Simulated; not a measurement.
## TiSi: convergence with smearing width

Input of the first run (smearing width 0.3 eV); the others differ in this setting and in those tied to it:

Contents of input.yaml:

```yaml
crystal:
  lattice:
    - [3.798949, 0.0, 0.0]
    - [0.0, 1.806697, 2.139481]
    - [0.0, -1.806697, 2.139481]
  atoms:
    - { symbol: Ti, position: [0.0, 0.044836, 0.044836] }
    - { symbol: Si, position: [0.5, 0.556664, 0.556664] }
hamiltonian:
  xc: pbe
  pseudopotentials: { kind: paw, source: jth }
  hubbard: { sites: [{ species: Ti, l: d, u_eff: 5.3 }] }
kpoints:
  mp_grid: { grid: [6, 8, 8] }
scf:
  occupations: { method: gaussian, width: 0.3 }
output:
  forces: true
  stress: true
  eigenvalues: true
```

Potentials or basis: JTH PAW.

Run with:

```console
$ dft run input.yaml --threads 2 --pin off --max-ram 5632MiB --backend cpu --events-out ev --progress --plain --runs-dir out
```

The cell comes from a database or a generator and needn't be the stable form of this composition.

Hardware: 2 threads of Arm Neoverse V2, with other jobs on the host.

```tsv
smearing width	energy less the tightest run, at zero smearing (meV/atom)	pressure (GPa)	SCF cycles	CPU time (s)	peak memory (GiB)
0.3 eV	0.57	10.76	10	23	0.55
0.2 eV	-0.11	10.77	10	21	0.55
0.15 eV	-0.14	10.78	10	21	0.55
0.1 eV	-0.10	10.80	10	23	0.54
0.05 eV	-0.11	10.84	10	22	0.55
0.025 eV	-0.05	10.83	10	21	0.56
0.01 eV	-0.01	10.81	10	21	0.55
0.005 eV	0.00	10.81	10	28	0.55
```

Against the tightest run, the energy stays within 1 meV/atom from 0.3 eV on; the pressure stays within 0.1 GPa from 0.3 eV on. Narrower smearing needs a denser k mesh, so at a fixed mesh the narrowest width isn't the most accurate. The tightest run that finished is the yardstick and may itself not be fully converged.

Caveat, for the tightest run too: U without spin polarisation on a metal has little footing; the U is typed as a test and isn't derived for this compound.
